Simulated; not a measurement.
Input of a run:

File input.yaml:

```yaml
crystal:
  lattice:
    - [0.0, 2.904612, 2.904612]
    - [2.904612, 0.0, 2.904612]
    - [2.904612, 2.904612, 0.0]
  atoms:
    - { symbol: Hg, position: [0.0, 0.0, 0.0] }
    - { symbol: Se, position: [0.5, 0.5, 0.5] }
hamiltonian:
  xc: blyp
  pseudopotentials: { kind: paw }
kpoints:
  mp_grid: { grid: [8, 8, 8] }
scf:
  occupations: { method: fermi_dirac, width: 0.05 }
output:
  forces: true
  stress: true
  eigenvalues: true
relax:
  f_tol: 0.01
  max_steps: 40
  cell: { stress_tol: 0.05 }
```

Potentials or basis: built-in PAW.

Run with:

```bash
$ dft run input.yaml --threads 2 --pin off --max-ram 5632MiB --backend cpu --events-out ev --progress --plain --runs-dir out
```

Q: Predict the relaxed cell.

A: a = 4.221 Å, b = 4.221 Å, c = 4.221 Å, α = 60.00°, β = 60.00°, γ = 60.00°.

Q: What does it give for the space group after relaxing (to 0.05 Å)?

A: Fm-3m (No. 225).

Q: Predict the band gap on the k mesh.

A: None (metal or under the smearing width).

Q: Estimate the relaxed volume.

A: 26.60 Å³/atom.

Final structure:
```xyz
2
Lattice="0.0000 2.9849 2.9849 2.9849 0.0000 2.9849 2.9849 2.9849 0.0000" Properties=species:S:1:pos:R:3 pbc="T T T"
Hg    0.0000    0.0000    0.0000
Se    2.9849    2.9849    2.9849
```

Caveat: the PAW data sets come from PBE, with cores solved anew for the run's functional, which leaves a small shift of forces and pressure. Spin-orbit coupling is left out, which matters for the levels of Hg.

Cost: the BLYP cell relaxation behind this (2 atoms in its input) took 6.3 s on 2 threads of Arm Neoverse V1, with a peak memory of 0.35 GiB. The host was shared with other jobs. The program was a development build.
